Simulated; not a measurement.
## Equation of state of MgO

```
CELL_PARAMETERS angstrom
0.00000 2.13515 2.13515
2.13515 0.00000 2.13515
2.13515 2.13515 0.00000
ATOMIC_POSITIONS crystal
Mg 0.00000 0.00000 0.00000
O 0.50000 0.50000 0.50000
```

The structure is an experimental refinement, used without relaxation. It was measured hot, at 1305 K.

Methods: DFT, PBE, all-electron LAPW, scalar-relativistic; DFT, PBE, PAW with the program's default frozen-core files, scalar-relativistic.

For LAPW: a Γ-centred 11×11×11 k mesh, Fermi–Dirac smearing of 0.01 eV, basis error target 1 meV/atom, no spin polarisation. PAW takes a cutoff of 420 eV at this cell. The runs share mesh, smearing and spin set-up. Plane-wave (PAW) pressures include the program's estimate of the Pulay term.

The cell above is scaled evenly, with fractional coordinates and shape held.

(1) Estimate the equilibrium volume and bulk modulus that LAPW (all electrons) gives for this fixed shape.

Answers

(1) V0 = 9.63 Å³/atom, B0 = 149 GPa, B0′ = 4.1, from a third-order Birch–Murnaghan fit to these pressures:
```
V/V(cell)  V (Å³/atom)  P, LAPW (GPa)  P, PAW (GPa)  gap on the k mesh, LAPW (eV)  free energy over the lowest listed, PAW (meV/atom)
   0.9405        9.155           8.27          8.21                          4.94                                                11.1
   0.9800        9.539           1.37          1.30                          4.54                                                 0.0
   1.0000        9.734          -1.63         -1.69                          4.35                                                 0.3
   1.0200        9.929          -4.33         -4.39                          4.17                                                 4.0
   1.0600       10.318          -8.98         -9.02                          3.83                                                20.5
```

Cost: 10 timed runs behind this (inputs of 2 atoms) took 1.7 to 9.8 s of wall time each (median 5 s), on one thread (processor not recorded). The program was a development build.
